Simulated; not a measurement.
Relaxed (110) slab cut from AlCl$_{3}$ (space group C2/m (No. 12)); the slab's formula is AlCl3, its outer planes Cl (top) and Cl (bottom):

```yaml
crystal:
  lattice:
    - [5.93293, 0.00000, 0.00000]
    - [0.95514, 6.46990, 0.00000]
    - [0.00000, 0.00000, 29.22481]
  atoms:
    - { symbol: Cl, position: [0.26833, 0.92656, 0.23552] }
    - { symbol: Cl, position: [0.63122, 0.62335, 0.29605] }
    - { symbol: Al, position: [0.27692, 0.83229, 0.30424] }
    - { symbol: Cl, position: [0.92022, 0.02809, 0.31995] }
    - { symbol: Cl, position: [0.13719, 0.56714, 0.33823] }
    - { symbol: Al, position: [0.78612, 0.76521, 0.35767] }
    - { symbol: Cl, position: [0.43232, 0.98089, 0.36386] }
    - { symbol: Cl, position: [0.68850, 0.50055, 0.40346] }
    - { symbol: Cl, position: [0.90903, 0.89122, 0.42642] }
    - { symbol: Cl, position: [0.16266, 0.42367, 0.46439] }
    - { symbol: Al, position: [0.80966, 0.62778, 0.47176] }
    - { symbol: Cl, position: [0.45813, 0.82141, 0.48776] }
    - { symbol: Cl, position: [0.67202, 0.36641, 0.51224] }
    - { symbol: Al, position: [0.32049, 0.56004, 0.52824] }
    - { symbol: Cl, position: [0.96748, 0.76415, 0.53561] }
    - { symbol: Cl, position: [0.22111, 0.29661, 0.57358] }
    - { symbol: Cl, position: [0.44165, 0.68727, 0.59654] }
    - { symbol: Cl, position: [0.69782, 0.20693, 0.63614] }
    - { symbol: Al, position: [0.34403, 0.42262, 0.64233] }
    - { symbol: Cl, position: [0.99295, 0.62069, 0.66177] }
    - { symbol: Cl, position: [0.20992, 0.15974, 0.68005] }
    - { symbol: Al, position: [0.85322, 0.35554, 0.69576] }
    - { symbol: Cl, position: [0.49892, 0.56447, 0.70395] }
    - { symbol: Cl, position: [0.86182, 0.26126, 0.76448] }
```

Method: DFT PBEsol, scalar-relativistic, plane waves, PAW. Settings: cutoff 420 eV, Γ-centred mesh 5×4×1 on the computed 24-atom cell, Gaussian smearing of 0.05 eV; no spin polarisation. A dipole correction removes the field between periodic images along c.

The potential is the smooth part; its values at the atoms depend on the PAW datasets.

Question: How does the plane-averaged electrostatic potential energy of an electron run along c, counted from the top of the valence band?

Answer: z (Å), V (eV) and a bar:
```
     2.05       7.99 ##############################
     2.34       7.99 ##############################
     2.63       7.99 ##############################
     2.92       7.99 ##############################
     3.21       7.99 ##############################
     3.51       7.99 ##############################
     3.80       7.99 ##############################
     4.09       7.99 ##############################
     4.38       7.98 ##############################
     4.68       7.98 ##############################
     4.97       7.97 ##############################
     5.26       7.95 ##############################
     5.55       7.87 ##############################
     5.84       7.67 #############################
     6.14       7.06 ###########################
     6.43       5.85 ########################
     6.72       4.94 #####################
     7.01       4.75 ####################
     7.31       5.25 ######################
     7.60       5.88 ########################
     7.89       5.32 ######################
     8.18       3.24 ################
     8.48       1.21 ##########
     8.77      -0.34 #####
     9.06      -1.33 ##
     9.35      -1.86
     9.64      -1.97
     9.94      -1.70 #
    10.23      -1.23 ##
    10.52      -0.40 #####
    10.81       0.65 ########
    11.11       1.65 ###########
    11.40       2.43 #############
    11.69       2.30 #############
    11.98       1.65 ###########
    12.27       1.65 ###########
    12.57       2.26 #############
    12.86       2.25 #############
    13.15       1.39 ##########
    13.44       0.36 #######
    13.74      -0.74 ####
    14.03      -1.20 ##
    14.32      -1.13 ###
    14.61      -1.17 ##
    14.90      -1.13 ###
    15.20      -1.20 ##
    15.49      -0.75 ####
    15.78       0.36 #######
    16.07       1.39 ##########
    16.37       2.25 #############
    16.66       2.26 #############
    16.95       1.65 ###########
    17.24       1.65 ###########
    17.53       2.30 #############
    17.83       2.43 #############
    18.12       1.65 ###########
    18.41       0.65 ########
    18.70      -0.40 #####
    19.00      -1.23 ##
    19.29      -1.70 #
    19.58      -1.97
    19.87      -1.86
    20.17      -1.33 ##
    20.46      -0.34 #####
    20.75       1.21 ##########
    21.04       3.24 ################
    21.33       5.32 ######################
    21.63       5.88 ########################
    21.92       5.25 ######################
    22.21       4.75 ####################
    22.50       4.94 #####################
    22.80       5.85 ########################
    23.09       7.06 ###########################
    23.38       7.67 #############################
    23.67       7.87 ##############################
    23.96       7.95 ##############################
    24.26       7.97 ##############################
    24.55       7.98 ##############################
    24.84       7.98 ##############################
    25.13       7.99 ##############################
    25.43       7.99 ##############################
    25.72       7.99 ##############################
    26.01       7.99 ##############################
    26.30       7.99 ##############################
    26.59       7.99 ##############################
    26.89       7.99 ##############################
    27.18       7.99 ##############################
```

The vacuum level lies 7.99 eV above the top of the valence band.

Cost: 1 run of about 23 core-minutes, on Intel Xeon 6975P-C (Granite Rapids) (shared hosts).